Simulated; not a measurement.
**Magnetic states of Li$_{2}$MnO$_{3}$**

```yaml
crystal:
  lattice:
    - [2.45830, -4.25325, 0.00000]
    - [2.45830, 4.25325, 0.00000]
    - [-1.66271, 0.00000, 4.72785]
  atoms:
    - { symbol: Li, position: [0.50000, 0.50000, 0.00000] }
    - { symbol: Li, position: [0.00000, 0.00000, 0.50000] }
    - { symbol: Li, position: [0.33830, 0.66170, 0.50000] }
    - { symbol: Li, position: [0.66170, 0.33830, 0.50000] }
    - { symbol: Mn, position: [0.83390, 0.16610, 0.00000] }
    - { symbol: Mn, position: [0.16610, 0.83390, 0.00000] }
    - { symbol: O, position: [0.21900, 0.21900, 0.22600] }
    - { symbol: O, position: [0.78100, 0.78100, 0.77400] }
    - { symbol: O, position: [0.92950, 0.57710, 0.22310] }
    - { symbol: O, position: [0.42290, 0.07050, 0.77690] }
    - { symbol: O, position: [0.07050, 0.42290, 0.77690] }
    - { symbol: O, position: [0.57710, 0.92950, 0.22310] }
```

All energies were calculated with an electronic-structure code (r2SCAN with U_eff = 2.7 eV on Mn d (all-electron-ortho-atomic projectors); 500 eV; 5×5×5 Γ-centred mesh; fermi-dirac occupations of width 0.050 eV). The atoms are fixed and numbered as listed; spin is collinear, without spin-orbit coupling.

The cycle has several fixed points for this cell. Moments (μB):

```
state   Mn5    Mn6  other atoms together  size of the net moment a cell
    A  0.00   0.00                  0.00                           0.00
    B  2.70   2.70                 -0.15                           6.00
    C  2.67  -2.67                  0.00                           0.00
```

Site moments are taken in small spheres that don't touch (radius about 0.4 of the atom's shortest bond), so those of the magnetic atoms read low, and they needn't add up to the net moment. State A was run without spin polarisation.

**Question.** Which state has the lowest energy at zero smearing, and how far up are the others?

**Answer.** State B (parallel moments) is lowest; C (antiparallel, compensated) lies 1.7 meV above it, A (without moments) lies 566 meV above it, all counted an atom of the cell.

**Question.** Which states have a gap on the mesh, and what pressure does each exert on this cell?

**Answer.** A: no gap, -4.0 GPa; B: gap 2.48 eV, 0.4 GPa; C: gap 2.82 eV, 0.3 GPa (positive in compression). Moments take up room: without them the pressure is lower, so that state wants a smaller cell.

**Question.** Compare the parallel order B with the antiparallel order C.

**Answer.** Between B and C the moments keep their size (2.70 against 2.67 μB in the mean), so the difference mostly measures the exchange between the flipped sites: the parallel order gains 10 meV for each Mn atom. The nearest flipped pair stands 2.83 Å apart. Flipped pairs are linked through O; the widest Mn–O–Mn angle among the nearer links is 96°, at 2.84 Å between the metal atoms. Links near a right angle give weak superexchange that is often ferromagnetic, which fits.

**Question.** What does magnetism gain here?

**Answer.** 566 meV an atom of the cell, or 3395 meV for each Mn atom, against state A, which has none. A run without spin would miss this and give wrong energies and forces. That state isn't the paramagnet, which keeps its moments, so this is no ordering energy, and a U raises it further by its penalty on part-filled orbitals.

The cell is that of a Crystallography Open Database entry, unchanged.

Caveats: only orders that fit this cell and collinear spins were tried, so the true order may need a larger cell or canted moments; atoms and cell are not relaxed, and each state would relax in its own way; the U is a value in common use, not computed for this crystal; the k mesh is coarse, so differences of a few meV are uncertain where a state is a metal; one start a pattern, so a lower state of the same pattern may exist.
